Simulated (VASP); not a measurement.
# GaAs (P6_3mc) in VASP: relaxation of cell and atoms with r2SCAN

Aim: the relaxation of cell and atoms of GaAs with r2SCAN.

Everything below comes from runs of VASP 6.6.1. Logs are shortened: lines on timing, memory, paths and dates and some standing lists are left out, and cuts for length are marked.

## Step 1: Starting point

The structure is hexagonal, space group P6_3mc (No. 186). The conventional cell has a = 3.994 Å, b = 3.994 Å, c = 6.586 Å, α = 90.00°, β = 90.00°, γ = 120.00°. Around Ga (site symmetry 3m) lie 4 As at 2.45 to 2.46 Å. Around As (site symmetry 3m) lie 4 Ga at 2.45 to 2.46 Å.

Measurements of this composition are mostly on another form, of space group No. 216.

## Step 2: Relaxation of cell and atoms, r2SCAN

File INCAR:

```
SYSTEM = GaAs
  PREC = Accurate
  ENCUT = 600
  EDIFF = 1E-7
  ISMEAR = 0
  SIGMA = 0.02
  LREAL = .FALSE.
  LASPH = .TRUE.
  NELM = 60
  ALGO = Normal
  ISIF = 3
  LWAVE = .FALSE.
  LCHARG = .FALSE.
  METAGGA = R2SCAN
  LMIXTAU = .TRUE.
  IBRION = 2
  NSW = 80
  EDIFFG = -0.004
```

File KPOINTS:

```
Automatic mesh
0
G
  9 9 5
  0 0 0
```

File POSCAR:

```
GaAs
1.0
    3.9935904400      0.0000000000      0.0000000000
   -1.9967952200      3.4585507800      0.0000000000
    0.0000000000      0.0000000000      6.5861091900
Ga As
2 2
Direct
    0.3333333300      0.6666666700      0.9999841000
    0.6666666700      0.3333333300      0.4999841000
    0.3333333300      0.6666666700      0.3740159000
    0.6666666700      0.3333333300      0.8740159000
```

Potentials or basis: VASP PAW PBE potentials, release 64 (Ga_d, As).

The run is started by

```console
$ cat potpaw_PBE.64/Ga_d/POTCAR potpaw_PBE.64/As/POTCAR > POTCAR
$ mpirun -np 1 vasp_std > vasp.out
```

OUTCAR:

```text
SYSTEM = GaAs
   PREC = Accurate
   ENCUT = 600
   EDIFF = 1E-7
   ISMEAR = 0
   LREAL = .FALSE.
   LASPH = .TRUE.
   NELM = 60
   ISIF = 3
   METAGGA = R2SCAN
   IBRION = 2
   NSW = 80
   EDIFFG = -0.004

 ion  position               nearest neighbor table
   1  0.333  0.667  1.000-   4 2.45   4 2.45   4 2.45   3 2.46
   2  0.667  0.333  0.500-   3 2.45   3 2.45   3 2.45   4 2.46
   3  0.333  0.667  0.374-   2 2.45   2 2.45   2 2.45   1 2.46
   4  0.667  0.333  0.874-   1 2.45   1 2.45   1 2.45   2 2.46

  LATTYP: Found a hexagonal cell.
 ALAT       =     3.9935904400
 C/A-ratio  =     1.6491699109

  Lattice vectors:

 A1 = (   3.9935904400,   0.0000000000,   0.0000000000)
 A2 = (  -1.9967952200,   3.4585507800,   0.0000000000)
 A3 = (   0.0000000000,   0.0000000000,   6.5861091900)

Analysis of symmetry for initial positions (statically):
=====================================================================
 Subroutine PRICEL returns:
 Original cell was already a primitive cell.

 Routine SETGRP: Setting up the symmetry group for a
 hexagonal supercell.

 Subroutine GETGRP returns: Found 12 space group operations
 (whereof  6 operations were pure point group operations)
 out of a pool of 24 trial point group operations.

The static configuration has the point symmetry C_3v.
 The point group associated with its full space group is C_6v.

Analysis of symmetry for dynamics (positions and initial velocities):
=====================================================================
 Subroutine PRICEL returns:
 Original cell was already a primitive cell.

 Routine SETGRP: Setting up the symmetry group for a
 hexagonal supercell.

 Subroutine GETGRP returns: Found 12 space group operations
 (whereof  6 operations were pure point group operations)
 out of a pool of 24 trial point group operations.

The dynamic configuration has the point symmetry C_3v.
 The point group associated with its full space group is C_6v.

 Subroutine INISYM returns: Found 12 space group operations
 (whereof  6 operations are pure point group operations),
 and found     1 'primitive' translations

----------------------------------------------------------------------------------------

                                     Primitive cell

  volume of cell :      90.9676

[... 99 lines left out ...]
   ISYM   =      2    0-nonsym 1-usesym 2-fastsym
   POTIM  = 0.5000    time-step for ionic-motion
   TEBEG  =    0.0;   TEEND  =   0.0 temperature during run
   PSTRESS=    0.0 pullay stress
   NELECT =      36.0000    total number of electrons
   NUPDOWN=      -1.0000    fix difference up-down
   EMIN   =  10.00;   EMAX   =-10.00  energy-range for DOS
   EFERMI =   0.00;   METHOD = LEGACY
   ISMEAR =     0;   SIGMA  =   0.02  broadening in eV -4-tet -1-fermi 0-gaus
   EFERMI_NEDOS =   21; number of points for ismear=-14 and -15
   IALGO  =     38    algorithm
   IMIX   =      4    mixing-type and parameters
     AMIX     =   0.40;   BMIX     =  1.00
     AMIX_MAG =   1.60;   BMIX_MAG =  1.00
  volume/ion in A,a.u.               =      22.74       153.47
  Fermi-wavevector in a.u.,A,eV,Ry     =   1.201933  2.271323 19.655549  1.444642
  Thomas-Fermi vector in A             =   2.337728
   LORBIT       =      0    0 simple, 1 ext, 2 COOP (PROOUT), +10 PAW based schemes
   METAGGA = R2SCAN    functional components
   LHFCALC =     F    Hartree Fock is set to
   AEXX    =    0.0000 exact exchange contribution
   IVDW    =     0    specifies the selected vdW correction
   LEPSILON=     F    determine dielectric tensor
   LRPA    =     F    only Hartree local field effects (RPA)
 conjugate gradient relaxation of ions
 non-spin polarized calculation
 Gauss-broadening in eV      SIGMA  =   0.02
  energy-cutoff  :      600.00
  volume of cell :       90.97
 maximum number of plane-waves:      3060
 NGX is ok and might be reduce to    32
   NGX = 15   NGY = 15   NGZ = 27

--------------------------------------- Ionic step        1  -------------------------------------------

 number of electron      35.9999993 magnetization

 Free energy of the ion-electron system (eV)
  ---------------------------------------------------
  ext. energy  EPLUGINS =         0.00000000
  ---------------------------------------------------
  free energy    TOTEN  =       -54.06628599 eV

  energy without entropy =      -54.06628599  energy(sigma->0) =      -54.06628599

------------------------ aborting loop because EDIFF is reached ----------------------------------------

  FORCE on cell =-STRESS in cart. coord.  units (eV):
  Direction    XX          YY          ZZ          XY          YZ          ZX
  --------------------------------------------------------------------------------------
  -------------------------------------------------------------------------------------
  Total        0.0430617      0.0430617      0.0443622      0.0000000     -0.0000000     -0.0000000
  in kB        0.7584287      0.7584287      0.7813352      0.0000000     -0.0000000     -0.0000000
  external PRESSURE =       0.7660642 kB  Pullay stress =       0.0000000 kB
[... 139 lines left out ...]
--------------------------------------- Ionic step        5  -------------------------------------------

 number of electron      35.9999992 magnetization

 Free energy of the ion-electron system (eV)
  ---------------------------------------------------
  ext. energy  EPLUGINS =         0.00000000
  ---------------------------------------------------
  free energy    TOTEN  =       -54.06631913 eV

  energy without entropy =      -54.06631913  energy(sigma->0) =      -54.06631913

 E-fermi :   3.8109     XC(G=0): -10.2124

 val. band max:        3.7076289367   @ k =   0.0000   0.0000   0.0000
 cond. band min:       4.6444625727   @ k =   0.0000   0.0000   0.0000
 fundamental gap:      0.9368336359
 Fermi energy:         3.8109179005

 k-point     1 :       0.0000    0.0000    0.0000
  band No.  band energies     occupation
      1     -11.7076      2.00000
      2     -11.6226      2.00000
      3     -11.6191      2.00000
      4     -11.6191      2.00000
      5     -11.6055      2.00000
      6     -11.6055      2.00000
[... 589 lines left out ...]
     21       7.7076      0.00000
     22      10.2976      0.00000

 [... further k-points ...]

------------------------ aborting loop because EDIFF is reached ----------------------------------------

  FORCE on cell =-STRESS in cart. coord.  units (eV):
  Direction    XX          YY          ZZ          XY          YZ          ZX
  --------------------------------------------------------------------------------------
  -------------------------------------------------------------------------------------
  Total       -0.0045296     -0.0045296      0.0065998      0.0000000      0.0000000      0.0000000
  in kB       -0.0796928     -0.0796928      0.1161147      0.0000000      0.0000000      0.0000000
  external PRESSURE =      -0.0144236 kB  Pullay stress =       0.0000000 kB
[... 19 lines left out ...]
  FREE ENERGIE OF THE ION-ELECTRON SYSTEM (eV)
  ---------------------------------------------------
  free  energy   TOTEN  =       -54.0663191320 eV

  energy  without entropy=      -54.0663191320  energy(sigma->0) =      -54.06631913

 reached required accuracy - stopping structural energy minimisation
```

OSZICAR:

```text
N       E                     dE             d eps       ncg     rms          rms(c)
DAV:   1     0.221371862429E+03    0.22137E+03   -0.19540E+04  1590   0.263E+03
DAV:   2    -0.277005201402E+02   -0.24907E+03   -0.24353E+03  1694   0.532E+02
DAV:   3    -0.573132025955E+02   -0.29613E+02   -0.28953E+02  1908   0.140E+02
[... 60 lines left out ...]
DAV:   2    -0.540663235165E+02    0.86264E-05   -0.63080E-05  1968   0.124E-01    0.141E-02
DAV:   3    -0.540663187950E+02    0.47214E-05   -0.14796E-05  2304   0.404E-02    0.284E-03
DAV:   4    -0.540663193289E+02   -0.53383E-06   -0.41731E-06  1630   0.197E-02    0.101E-03
DAV:   5    -0.540663191193E+02    0.20953E-06   -0.67492E-07  1308   0.760E-03    0.578E-04
DAV:   6    -0.540663191320E+02   -0.12637E-07   -0.28141E-07  1380   0.473E-03
   5 F= -.54066319E+02 E0= -.54066319E+02  d E =-.929339E-05
```

Wall time 32 min (1 thread of AMD EPYC 7R43 (Zen 3), shared host); peak memory 0.25 GiB.

What came out:

- Free energy: -54.0663 eV
- Relaxed volume: 22.77 Å³/atom
- Relaxed cell: a = 3.995 Å, b = 3.995 Å, c = 6.590 Å, α = 90.00°, β = 90.00°, γ = 120.00°
- Space group after relaxing (to 0.05 Å): P6_3mc (No. 186)
- Energy gained by relaxing: 0.0 meV/atom
- Ionic steps: 5
- Pressure after relaxing: 0.0 GPa
- Band gap on the k mesh: 0.94 eV, direct

Final structure:
```
CELL_PARAMETERS angstrom
3.99464 0.00000 0.00000
-1.99732 3.45946 0.00000
0.00000 0.00000 6.58977
ATOMIC_POSITIONS crystal
Ga 0.33333 0.66667 0.00011
Ga 0.66667 0.33333 0.50011
As 0.33333 0.66667 0.37389
As 0.66667 0.33333 0.87389
```

Caveat: the PAW data sets were made with another functional, which shifts forces and pressure a little; an odd mesh through Γ misses points on the zone boundary, where band edges often lie.
